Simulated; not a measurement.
Crystal: MnRh.

```
CELL_PARAMETERS angstrom
3.04400 0.00000 0.00000
0.00000 3.04400 0.00000
0.00000 0.00000 3.04400
ATOMIC_POSITIONS crystal
Rh 0.50000 0.50000 0.50000
Mn 0.00000 0.00000 0.00000
```

```yaml
Program: an electronic-structure code
Task: relaxation of cell and atoms
Functional: HSEsol
Potentials_or_basis: built-in PAW
Cutoff: "420 eV (not typed: the program's choice for these potentials)"
k_mesh: 5 × 5 × 5
Occupations: fermi-dirac, width 0.05 eV
Spin: collinear spin, ferromagnetic start
Starting_moments: "[0.6, 4.0] μB"
```

At the start: volume 14.10 Å³/atom.

Q: Where does the relaxation end?

A: It ends after 5 steps and the volume is 13.60 Å³/atom (-3.6 %); space group Pm-3m (No. 221, to 0.05 Å); moment 4.01 μB per cell.

Step by step:
```
step  energy change (eV)  largest force (eV/Å)  volume (Å³)
   1              0.0000                0.0000        28.21
   2             -0.0202                0.0000        26.93
   3             -0.0213                0.0000        27.21
   4             -0.0214                0.0000        27.19
   5             -0.0203                0.0000        27.19
```

Final structure:
```
Rh Mn
1.0
     3.00707    0.00000    0.00000
     0.00000    3.00707    0.00000
     0.00000    0.00000    3.00707
Rh Mn
1 1
Direct
  0.50000 0.50000 0.50000
  0.00000 0.00000 0.00000
```

Caveat: the k mesh is coarse (spacing up to 0.41 Å⁻¹), so the values aren't converged, least of all with exact exchange; the magnetic or orbital state may not be the lowest; the plane-wave basis is chosen anew once the cell has moved, so the energies of steps on either side of that aren't comparable; the PAW data sets come from PBE, with cores solved anew for the run's functional, which leaves a small shift of forces and pressure.

A run of the HSEsol cell relaxation behind this (2 atoms in its input) took 1.7 min of wall time on 2 threads of Arm Neoverse V1, with a peak memory of 0.82 GiB. The command was `dft run input.yaml --threads 2 --pin off --max-ram 5632MiB --backend cpu --events-out ev --progress --plain --runs-dir out`. The host was shared with other jobs. The program was a development build.
